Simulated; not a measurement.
Runs of the program on CsMg3. It takes space group Pmm2 (No. 25, orthorhombic). The conventional cell has a = 3.753 Å, b = 4.901 Å, c = 8.435 Å, α = 90.00°, β = 90.00°, γ = 90.00°. Cs (site symmetry mm2) is surrounded by 2 Cs at 3.75 Å and 6 Mg at 4.05 to 4.09 Å. Mg (site symmetry mm2) has 6 Mg at 3.15 to 3.17 Å as nearest neighbours. Mg (site symmetry mm2) has 4 Mg at 3.05 to 3.15 Å as nearest neighbours. Around Mg (site symmetry mm2) lie 6 Mg at 3.05 to 3.17 Å. The cell comes from a database or a generator and needn't be the stable form of this composition.

```csv
task,level,spin,cell,cutoff (eV),points for each segment of the path,gap on the mesh (eV),pressure (GPa),relaxed volume (Å³/atom),largest force (eV/Å)
band structure,LDA,off,as given,420,14,none,-1.3,-,0.09
band structure,LDA,"SOC, no magnetisation",as given,420,14,none,-1.3,-,0.09
relaxation of cell and atoms,revPBE,off,relaxed,420,-,none,0.0,40.01,0.01
relaxation of cell and atoms,r2SCAN,off,relaxed,500,-,none,0.0,38.08,-
relaxation of cell and atoms,BLYP,off,relaxed,420,-,none,0.0,42.00,-
relaxation of cell and atoms,LDA,off,relaxed,420,-,none,0.0,(a),-
```

Alike in all rows: potentials or basis built-in PAW; k mesh 5 × 5 × 3; smearing fermi-dirac 0.05 eV.

Estimate the missing entries.

(a) 33.90.

Caveats: the PAW data sets come from PBE, with cores solved anew for the run's functional, which leaves a small shift of forces and pressure; the plane-wave basis is chosen anew once the cell has moved, so the energies of steps on either side of that aren't comparable (some runs); spin-orbit coupling is left out, which moves the levels of the heavy elements (some runs).

A k mesh can miss the band edges, and rows without SOC leave out spin-orbit coupling on Cs.

A gap of «none» marks a metal or a gap under the smearing width.

Runs at the PBE level aren't shown here.

Wall times with 4 atoms in the input: LDA band structure, 18 s; BLYP cell relaxation, 25 s; revPBE cell relaxation, 27 s; LDA cell relaxation, 31 s; r2SCAN cell relaxation, 59 s; LDA band structure with spin-orbit coupling, 2.7 min. They ran on 2 threads of Arm Neoverse V2. Launch command: `dft run input.yaml --threads 2 --pin off --max-ram 5632MiB --backend cpu --events-out ev --progress --plain --runs-dir out`. Each time covers all that its run computed. The hosts were shared, so the times are rough. The program was a development build.
